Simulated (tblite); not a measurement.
# SnSe2 at GFN2-xTB (tblite): moving one setting at a time

Aim: start from a run with usual settings and see what each changed setting does to the results.

Computed with tblite 0.8.0 (GFN2-xTB (tblite), atoms fixed, no spin polarisation, unless a step's input says otherwise).

## Step 1: Starting point

It takes space group P-3m1 (No. 164, trigonal). The conventional cell has a = 3.825 Å, b = 3.825 Å, c = 6.227 Å, α = 90.00°, β = 90.00°, γ = 120.00°. Sn (site symmetry -3m) is surrounded by 6 Se at 2.71 Å. Se (site symmetry 3m) is surrounded by 3 Sn at 2.71 Å.

As a file:

```cif
data_structure
_symmetry_space_group_name_H-M 'P 1'
_symmetry_Int_Tables_number 1
_cell_length_a 3.8252
_cell_length_b 3.8252
_cell_length_c 6.2271
_cell_angle_alpha 90.000
_cell_angle_beta 90.000
_cell_angle_gamma 120.000
_cell_volume 78.91
loop_
_atom_site_label
_atom_site_type_symbol
_atom_site_fract_x
_atom_site_fract_y
_atom_site_fract_z
_atom_site_occupancy
Sn1 Sn 0.00000 0.00000 0.00000 1
Se1 Se 0.33333 0.66667 0.25308 1
Se2 Se 0.66667 0.33333 0.74692 1
```

## Step 2: The reference run

File run.py:

```python
import json
from ase import Atoms
from ase.build import make_supercell
from ase.units import Bohr, GPa, Hartree
from tblite.interface import Calculator

atoms = Atoms(['Sn', 'Se', 'Se'],
              cell=[[3.82516384, 0.0, 0.0], [-1.91258192, 3.31268906, 0.0], [0.0, 0.0, 6.22705611]],
              scaled_positions=[[0.0, 0.0, 0.0], [0.333333333, 0.666666667, 0.253076044], [0.666666667, 0.333333333, 0.746923956]],
              pbc=True)
cluster = make_supercell(atoms, [[3, 0, 0], [0, 3, 0], [0, 0, 2]])
calc = Calculator('GFN2-xTB', cluster.numbers, cluster.positions / Bohr, lattice=cluster.cell[:] / Bohr, periodic=cluster.pbc)
calc.set('temperature', 0.02 / Hartree)
calc.set('max-iter', 150)
res = calc.singlepoint()
levels = res.get('orbital-energies') * Hartree
nv = round(res.get('orbital-occupations').sum() / 2)
cells = len(cluster) // len(atoms)
out = {'energy_per_cell': res.get('energy') * Hartree / cells, 'homo': levels[nv - 1], 'lumo': levels[nv],
       'stress': (-res.get('virial') * Hartree / cluster.get_volume() / GPa).tolist(), 'charges': res.get('charges')[:len(atoms)].tolist(), 'electrons': 2 * nv / cells}
json.dump(out, open('results.json', 'w'))
for key, value in out.items():
    print(key, value)
```

Started as:

```sh
$ python run.py
```

The log of the run (excerpt; [...] marks lines left out):

```text
------------------------------------------------------------
  cycle        total energy    energy error   density error
------------------------------------------------------------
      1     -135.8510690823  -1.3605105E+02   1.5096775E+00
      2      306.6127385124   4.4246381E+02   3.7599425E+00
      3      2273.260683678   1.9666479E+03   9.5197528E+00
      4     -122.9795859204  -2.3962403E+03   1.7926822E+00
      5     -134.4900583830  -1.1510472E+01   1.1348153E+00
      6     -114.7709042362   1.9719154E+01   8.7050920E-01
      7     -116.3612751153  -1.5903709E+00   7.0426092E-01
      8     -126.7949381629  -1.0433663E+01   4.7494265E-01
      9     -130.5180675880  -3.7231294E+00   4.1410816E-01
     10     -147.8982420078  -1.7380174E+01   3.0146214E-01
     11     -150.9246197857  -3.0263778E+00   2.8634458E-01
     12     -153.4986545935  -2.5740348E+00   2.4075960E-01
     13     -154.6938717524  -1.1952172E+00   1.7886650E-01
     14     -154.8017736709  -1.0790192E-01   1.2333604E-01
     15     -154.7925319869   9.2416840E-03   9.1935949E-02
     16     -154.7916323545   8.9963240E-04   3.6048208E-02
     17     -154.7962779443  -4.6455898E-03   1.2264046E-02
     18     -154.7990726900  -2.7947457E-03   6.0745966E-02
     19     -154.8037367213  -4.6640313E-03   5.6454810E-02
     20     -154.8065708088  -2.8340875E-03   4.5381622E-02
     21     -154.8090724060  -2.5015972E-03   2.0806024E-02
     22     -154.8093179774  -2.4557138E-04   1.2738748E-02
     23     -154.8094523877  -1.3441025E-04   4.2617667E-03
     24     -154.8094510394   1.3482506E-06   1.5595906E-03
     25     -154.8094534603  -2.4208718E-06   1.4841393E-03
     26     -154.8094474910   5.9692953E-06   1.4963512E-03
     27     -154.8094407642   6.7267788E-06   1.2188210E-03
[... 47 lines of this table left out ...]
     75     -154.8094905392  -3.0729552E-10   2.8429418E-05
     76     -154.8094905410  -1.7932393E-09   2.7305318E-05
     77     -154.8094905439  -2.9295677E-09   2.3663525E-05
     78     -154.8094905453  -1.3357351E-09   2.2731057E-05
     79     -154.8094905455  -2.8168756E-10   2.2190080E-05
     80     -154.8094905456  -5.9969807E-11   2.2191624E-05
     81     -154.8094905463  -7.3103479E-10   2.1531412E-05
     82     -154.8094905481  -1.7633681E-09   2.4070239E-05
     83     -154.8094905483  -1.6828494E-10   2.0739249E-05
     84     -154.8094905467   1.6022739E-09   2.2257384E-05
     85     -154.8094905463   3.9190695E-10   2.2533825E-05
     86     -154.8094905476  -1.3140493E-09   2.1483377E-05
     87     -154.8094905496  -2.0472157E-09   1.9436412E-05
------------------------------------------------------------

 total:                                   7.924 sec
energy_per_cell -234.0322670878697
homo -9.73444560702692
lumo -9.556068157891374
stress [[0.6067845548054271, -1.841390930070424e-05, 1.6244087310709236e-06], [-1.84139093006774e-05, 0.6067632429310243, -8.55534571105374e-07], [1.6244087309944471e-06, -8.555345712081638e-07, 0.7274647300226645]]
charges [0.06917331287601397, -0.03458686919408781, -0.03454095926387475]
electrons 16.0
```

It took 8.5 s on 1 thread of Arm Neoverse V2, shared host; peak memory 0.12 GiB.

Gap 0.18 eV; pressure 0.6 GPa. The 54 atoms of the cluster fold only a few k-points onto the zone centre, so gap and energy may not be converged in the cluster's size.

## Step 3: Change: temperature = 0.001

Edit run.py of step 2 so:

```diff
@@ -12,3 +12,3 @@
 calc = Calculator('GFN2-xTB', cluster.numbers, cluster.positions / Bohr, lattice=cluster.cell[:] / Bohr, periodic=cluster.pbc)
-calc.set('temperature', 0.02 / Hartree)
+calc.set('temperature', 0.001 / Hartree)
 calc.set('max-iter', 150)
```

Started as:

```sh
$ python run.py
```

The log of the run:

```text
------------------------------------------------------------
  cycle        total energy    energy error   density error
------------------------------------------------------------
      1     -135.8511769660  -1.3605115E+02   1.5096956E+00
      2      307.4638129370   4.4331499E+02   3.7961885E+00
      3      2267.888523000   1.9604247E+03   9.5102513E+00
      4     -103.2097234383  -2.3710982E+03   1.9614530E+00
      5     -134.8350835558  -3.1625360E+01   1.1484486E+00
      6     -112.5035616495   2.2331522E+01   8.7955221E-01
      7     -113.8449780452  -1.3414164E+00   7.2649584E-01
      8     -119.3670153004  -5.5220373E+00   6.0200483E-01
      9     -128.2347085515  -8.8676933E+00   4.4113270E-01
     10     -134.5262399254  -6.2915314E+00   3.7453367E-01
     11     -148.7113274880  -1.4185088E+01   3.1568954E-01
     12     -152.8707645098  -4.1594370E+00   2.8156643E-01
     13     -154.5345409299  -1.6637764E+00   2.1726242E-01
     14     -154.7652391410  -2.3069821E-01   1.7316585E-01
     15     -154.8032643022  -3.8025161E-02   1.3886058E-01
     16     -154.7879426988   1.5321603E-02   3.7973978E-02
     17     -154.7903594448  -2.4167461E-03   1.9895823E-02
     18     -154.7840634167   6.2960281E-03   4.6074923E-02
     19     -154.8010459770  -1.6982560E-02   6.5361074E-02
     20     -154.8061549521  -5.1089751E-03   4.2832733E-02
     21     -154.8089529051  -2.7979529E-03   2.5692288E-02
     22     -154.8091804520  -2.2754692E-04   2.0368529E-02
     23     -154.8090497356   1.3071635E-04   2.1481187E-02
     24     -154.8089129588   1.3677681E-04   1.3099224E-02
     25     -154.8092795801  -3.6662128E-04   6.3874328E-03
     26     -154.8092878301  -8.2499443E-06   3.6469221E-03
     27     -154.8093157759  -2.7945820E-05   2.0475414E-03
[... 61 lines of this table left out ...]
     89     -154.8093953579  -1.1752377E-10   3.2378095E-05
     90     -154.8093953578   6.7899464E-11   3.2522520E-05
     91     -154.8093953580  -1.6794388E-10   3.0162984E-05
     92     -154.8093953583  -3.0073011E-10   2.9647903E-05
     93     -154.8093953584  -9.1404218E-11   3.4711864E-05
     94     -154.8093953582   1.7669777E-10   2.6636514E-05
     95     -154.8093953580   2.5897862E-10   2.5421978E-05
     96     -154.8093953576   3.7960035E-10   2.4725429E-05
     97     -154.8093953576   2.4300562E-11   2.4482511E-05
     98     -154.8093953576   3.6948222E-13   2.4618705E-05
     99     -154.8093953576  -4.9311666E-11   2.4757675E-05
    100     -154.8093953578  -2.0685320E-10   2.3404087E-05
    101     -154.8093953570   8.2937390E-10   1.7495928E-05
------------------------------------------------------------

 total:                                   9.429 sec
energy_per_cell -234.03212318100537
homo -9.734109820159766
lumo -9.55518558054761
stress [[0.6103737410094516, -2.1250679266885444e-05, 3.2892869339713954e-07], [-2.125067926696516e-05, 0.6103491675691298, -1.0653791373141005e-07], [3.289286937884457e-07, -1.065379136804601e-07, 0.7338552848906164]]
charges [0.06934504455810675, -0.034699970759466375, -0.034643278343720316]
electrons 16.0
```

Wall time 10 s (1 thread of Arm Neoverse V2, shared host); peak memory 0.12 GiB.

Against the reference run the gap moves by 0.00 eV and the energy by 0.0 meV/atom.

## Step 4: Change: method = IPEA1-xTB

Edit run.py of step 3 so:

```diff
@@ -11,4 +11,4 @@
 cluster = make_supercell(atoms, [[3, 0, 0], [0, 3, 0], [0, 0, 2]])
-calc = Calculator('GFN2-xTB', cluster.numbers, cluster.positions / Bohr, lattice=cluster.cell[:] / Bohr, periodic=cluster.pbc)
-calc.set('temperature', 0.001 / Hartree)
+calc = Calculator('IPEA1-xTB', cluster.numbers, cluster.positions / Bohr, lattice=cluster.cell[:] / Bohr, periodic=cluster.pbc)
+calc.set('temperature', 0.02 / Hartree)
 calc.set('max-iter', 150)
```

Started as:

```sh
$ python run.py
```

The log of the run:

```text
------------------------------------------------------------
  cycle        total energy    energy error   density error
------------------------------------------------------------
      1     -173.6637057693  -1.7334999E+02   2.4439354E-01
      2     -173.8392705311  -1.7556476E-01   1.1902843E-01
      3     -173.8454691789  -6.1986478E-03   7.1341225E-02
      4     -173.8671609992  -2.1691820E-02   3.3021128E-03
      5     -173.8672774844  -1.1648527E-04   1.2913055E-03
      6     -173.8673183178  -4.0833390E-05   1.1006557E-04
      7     -173.8673185545  -2.3668861E-07   1.9527995E-05
------------------------------------------------------------

 total:                                   2.665 sec
energy_per_cell -262.8428179004559
homo -10.776325404354644
lumo -9.387986992408976
stress [[-1.455068494859494, -1.1750711842827736e-08, 4.702852619903695e-08], [-1.1750711691207622e-08, -1.455068528756622, -3.059946414609827e-08], [4.7028525639308613e-08, -3.059946385556239e-08, -3.9286452194509516]]
charges [0.1490862962956544, -0.07454314814954581, -0.0745431481494477]
electrons 16.0
```

Wall time 3.2 s (1 thread of Arm Neoverse V2, shared host); peak memory 0.12 GiB.

Totals of another method or basis aren't compared here.

## Step 5: Change: temperature = 0.3

Edit run.py of step 4 so:

```diff
@@ -11,4 +11,4 @@
 cluster = make_supercell(atoms, [[3, 0, 0], [0, 3, 0], [0, 0, 2]])
-calc = Calculator('IPEA1-xTB', cluster.numbers, cluster.positions / Bohr, lattice=cluster.cell[:] / Bohr, periodic=cluster.pbc)
-calc.set('temperature', 0.02 / Hartree)
+calc = Calculator('GFN2-xTB', cluster.numbers, cluster.positions / Bohr, lattice=cluster.cell[:] / Bohr, periodic=cluster.pbc)
+calc.set('temperature', 0.3 / Hartree)
 calc.set('max-iter', 150)
```

Started as:

```sh
$ python run.py
```

The log of the run:

```text
------------------------------------------------------------
  cycle        total energy    energy error   density error
------------------------------------------------------------
      1     -135.6318413263  -1.3583182E+02   1.4237317E+00
      2      316.8219128670   4.5245375E+02   3.7384347E+00
      3      2221.856633887   1.9050347E+03   9.4234213E+00
      4     -146.8192139008  -2.3686758E+03   1.2831567E+00
      5     -138.9670510858   7.8521628E+00   1.0825499E+00
      6     -123.6832418967   1.5283809E+01   8.7497965E-01
      7     -123.6498798940   3.3362003E-02   7.2642381E-01
      8     -122.9338535405   7.1602635E-01   5.6989874E-01
      9     -132.0088331563  -9.0749796E+00   3.8252699E-01
     10     -140.5280638919  -8.5192307E+00   3.0288704E-01
     11     -147.3988784896  -6.8708146E+00   2.7885255E-01
     12     -152.1783965293  -4.7795180E+00   2.7252130E-01
     13     -153.9376977239  -1.7593012E+00   2.3494664E-01
     14     -154.7916976145  -8.5399989E-01   1.9083696E-01
     15     -154.9840365163  -1.9233890E-01   1.4570974E-01
     16     -155.0347233201  -5.0686804E-02   1.0961982E-01
     17     -155.0237748264   1.0948494E-02   4.4558782E-02
     18     -155.0532989342  -2.9524108E-02   1.8113526E-02
     19     -155.0629052816  -9.6063474E-03   1.3639783E-02
     20     -155.0759449096  -1.3039628E-02   2.0971885E-02
     21     -155.0791500639  -3.2051542E-03   2.0751506E-02
     22     -155.0805613798  -1.4113160E-03   1.8815368E-02
     23     -155.0828592839  -2.2979040E-03   1.2689590E-02
     24     -155.0834282822  -5.6899838E-04   8.9963973E-03
     25     -155.0834938348  -6.5552551E-05   8.4476366E-03
     26     -155.0834573390   3.6495785E-05   8.7763356E-03
     27     -155.0834096402   4.7698797E-05   9.3570623E-03
[... 61 lines of this table left out ...]
     89     -155.0840899249  -2.8134082E-09   2.9010762E-05
     90     -155.0840899276  -2.7639260E-09   2.6545238E-05
     91     -155.0840899284  -7.4757622E-10   2.6185677E-05
     92     -155.0840899270   1.4058230E-09   2.8300835E-05
     93     -155.0840899270  -3.0695446E-12   2.8306814E-05
     94     -155.0840899268   1.9579716E-10   2.7869897E-05
     95     -155.0840899307  -3.9737245E-09   2.5070477E-05
     96     -155.0840899338  -3.0380818E-09   3.0240589E-05
     97     -155.0840899341  -3.1698733E-10   2.8981874E-05
     98     -155.0840899341   5.3717031E-12   2.8378950E-05
     99     -155.0840899364  -2.2818369E-09   2.8709462E-05
    100     -155.0840899386  -2.2143638E-09   2.1938140E-05
    101     -155.0840899402  -1.6603678E-09   1.9475290E-05
------------------------------------------------------------

 total:                                   9.626 sec
energy_per_cell -234.4473909778782
homo -9.708905726852684
lumo -9.526988920203248
stress [[2.125330877500358, -2.519299033707356e-05, -2.576768022316452e-07], [-2.5192990337250417e-05, 2.125301783682576, 2.1524390979130332e-07], [-2.576768021681086e-07, 2.1524390985095884e-07, 3.418236044082085]]
charges [0.06961467077829248, -0.03483721991335652, -0.03485514680716917]
electrons 16.0
```

Run time: 10 s. Hardware: 1 thread of Arm Neoverse V2, shared host; peak memory 0.12 GiB.

Against the reference run the gap moves by 0.00 eV and the energy by -138.4 meV/atom. At a high electronic temperature the free energy holds a large −TS term.

## Step 6: Change: accuracy = 1000.0

Edit run.py of step 5 so:

```diff
@@ -12,4 +12,5 @@
 calc = Calculator('GFN2-xTB', cluster.numbers, cluster.positions / Bohr, lattice=cluster.cell[:] / Bohr, periodic=cluster.pbc)
-calc.set('temperature', 0.3 / Hartree)
+calc.set('temperature', 0.02 / Hartree)
 calc.set('max-iter', 150)
+calc.set('accuracy', 1000.0)
 res = calc.singlepoint()
```

Started as:

```sh
$ python run.py
```

The log of the run:

```text
[... start of the log left out ...]
------------------------------------------------------------
  cycle        total energy    energy error   density error
------------------------------------------------------------
      1     0.1999775205426   0.0000000E+00   6.7974970E-01
------------------------------------------------------------

tblite.exceptions.TBLiteRuntimeError: (sygvd) failed to solve eigenvalue problem. info=256
```

Run time: 1.7 s. Hardware: 1 thread of Arm Neoverse V2, shared host; peak memory 0.12 GiB.

The program failed.

## Step 7: Change: cluster = 1x1x1

Edit run.py of step 6 so:

```diff
@@ -10,3 +10,3 @@
               pbc=True)
-cluster = make_supercell(atoms, [[3, 0, 0], [0, 3, 0], [0, 0, 2]])
+cluster = make_supercell(atoms, [[1, 0, 0], [0, 1, 0], [0, 0, 1]])
 calc = Calculator('GFN2-xTB', cluster.numbers, cluster.positions / Bohr, lattice=cluster.cell[:] / Bohr, periodic=cluster.pbc)
@@ -14,3 +14,2 @@
 calc.set('max-iter', 150)
-calc.set('accuracy', 1000.0)
 res = calc.singlepoint()
```

Started as:

```sh
$ python run.py
```

The log of the run:

```text
------------------------------------------------------------
  cycle        total energy    energy error   density error
------------------------------------------------------------
      1     -7.822669321897  -7.8337792E+00   8.8479570E-01
      2     -7.300962807247   5.2170651E-01   3.1441897E+00
      3     -4.481700127261   2.8192627E+00   5.1815482E+00
      4     -7.687960040549  -3.2062599E+00   2.2681074E+00
      5     -7.851173797266  -1.6321376E-01   1.7449796E+00
      6     -8.175551816984  -3.2437802E-01   4.9718930E-01
      7     -8.206468176642  -3.0916360E-02   4.2843418E-01
      8     -8.228052377450  -2.1584201E-02   1.1381273E-01
      9     -8.228641816711  -5.8943926E-04   5.5026070E-02
     10     -8.228662595330  -2.0778618E-05   6.6140966E-03
     11     -8.228716210981  -5.3615651E-05   1.2357427E-02
     12     -8.228697495437   1.8715544E-05   1.5533890E-02
     13     -8.228753448094  -5.5952657E-05   3.7937990E-03
     14     -8.228755459287  -2.0111934E-06   5.1540993E-04
     15     -8.228755676560  -2.1727265E-07   5.2573315E-04
     16     -8.228755688891  -1.2331228E-08   8.4019660E-05
     17     -8.228755689333  -4.4131809E-10   4.5911800E-05
     18     -8.228755689295   3.7978509E-11   4.8474667E-05
     19     -8.228755689489  -1.9418778E-10   2.4389746E-05
     20     -8.228755689529  -3.9705128E-11   1.5557054E-05
------------------------------------------------------------

 total:                                   0.222 sec
energy_per_cell -223.91584756796848
homo -9.92342284006439
lumo -8.523738747880126
stress [[59.6907342403921, -8.555764597524763e-05, -6.3094084713538065e-06], [-8.555764597519245e-05, 59.690634685055585, -1.5525527685817793e-05], [-6.309408471160695e-06, -1.5525527686584873e-05, 19.4372597551278]]
charges [0.6440935188601552, -0.32206349915589844, -0.3220300197042609]
electrons 16.0
```

Wall time 0.79 s (1 thread of Arm Neoverse V2, shared host); peak memory 0.092 GiB.

Against the reference run the gap moves by +1.22 eV and the energy by +3372.1 meV/atom. One cell at the zone centre alone can't describe the crystal.

## Step 8: Change: cluster = 4x4x3

Edit run.py of step 7 so:

```diff
@@ -10,3 +10,3 @@
               pbc=True)
-cluster = make_supercell(atoms, [[1, 0, 0], [0, 1, 0], [0, 0, 1]])
+cluster = make_supercell(atoms, [[4, 0, 0], [0, 4, 0], [0, 0, 3]])
 calc = Calculator('GFN2-xTB', cluster.numbers, cluster.positions / Bohr, lattice=cluster.cell[:] / Bohr, periodic=cluster.pbc)
```

Started as:

```sh
$ python run.py
```

The log of the run:

```text
[... start of the log left out ...]
    103     -413.4120495841  -1.4259916E-07   1.1331799E-04
    104     -413.4120496411  -5.7010652E-08   1.0246486E-04
    105     -413.4120496625  -2.1420362E-08   9.8699777E-05
    106     -413.4120496810  -1.8510832E-08   9.7719520E-05
    107     -413.4120497591  -7.8091489E-08   8.9473228E-05
    108     -413.4120498204  -6.1219055E-08   8.5987014E-05
    109     -413.4120498576  -3.7240397E-08   8.8982942E-05
    110     -413.4120498829  -2.5354609E-08   8.6192361E-05
    111     -413.4120500386  -1.5567338E-07   7.0315039E-05
    112     -413.4120500704  -3.1730679E-08   7.8648255E-05
    113     -413.4120500881  -1.7783179E-08   8.0498595E-05
    114     -413.4120500860   2.1771029E-09   8.0083822E-05
    115     -413.4120501000  -1.4070622E-08   7.8226758E-05
    116     -413.4120501510  -5.0922665E-08   8.3513584E-05
    117     -413.4120502504  -9.9466320E-08   9.0022951E-05
    118     -413.4120503245  -7.4097784E-08   1.2369533E-04
    119     -413.4120503271  -2.6257680E-09   1.1918584E-04
    120     -413.4120503551  -2.7989074E-08   1.5016870E-04
    121     -413.4120503750  -1.9904689E-08   1.5270608E-04
    122     -413.4120503789  -3.8482995E-09   1.3305524E-04
    123     -413.4120503893  -1.0377960E-08   1.2343828E-04
    124     -413.4120503419   4.7355513E-08   1.4219266E-04
    125     -413.4120503093   3.2559910E-08   1.4611664E-04
    126     -413.4120503557  -4.6324658E-08   1.1654921E-04
    127     -413.4120504348  -7.9145195E-08   5.4692016E-05
    128     -413.4120504585  -2.3718485E-08   4.0215635E-05
    129     -413.4120504675  -8.9909236E-09   3.5634414E-05
    130     -413.4120504675  -4.5474735E-13   3.6392143E-05
    131     -413.4120504675   4.1211479E-11   3.6321407E-05
    132     -413.4120504772  -9.6979420E-09   3.9260668E-05
    133     -413.4120504815  -4.3101522E-09   7.0120944E-05
    134     -413.4120504816  -1.2948931E-10   6.6392755E-05    134     -413.4120504816  -1.2948931E-10   6.6392755E-05
```

Run time: 2.5 min. Hardware: 1 thread of Arm Neoverse V2, shared host.

The run met its time limit.

## Step 9: What moved

| change | ends | gap (eV) | energy (meV/atom) | pressure (GPa) | time |
| --- | --- | --- | --- | --- | --- |
| none | converged | 0.18 | 0 | 0.6 | 8.5 s |
| temperature = 0.001 | converged | 0.00 | 0.0 | 0.0 | 10 s |
| method = IPEA1-xTB | converged | +1.21 | – | -2.9 | 3.2 s |
| temperature = 0.3 | converged | 0.00 | -138.4 | +1.9 | 10 s |
| accuracy = 1000.0 | crashed | – | – | – | 1.7 s |
| cluster = 1x1x1 | converged | +1.22 | +3372.1 | +45.6 | 0.79 s |
| cluster = 4x4x3 | time limit | – | – | – | 2.5 min |

The first row holds values, the others changes from it. Keys are the program's: temperature in eV (tblite) or K (CP2K), cutoffs in Ry, CUTOFP in Å. Among the numerical settings, cluster = 1x1x1 moves the energy most (+3372.1 meV/atom). 2 of the 6 changes gave no result. The runs test settings. The reference's gap and pressure are those of this cheap level and cell, not checked here against a higher level, and such methods can miss a gap or a metal outright.
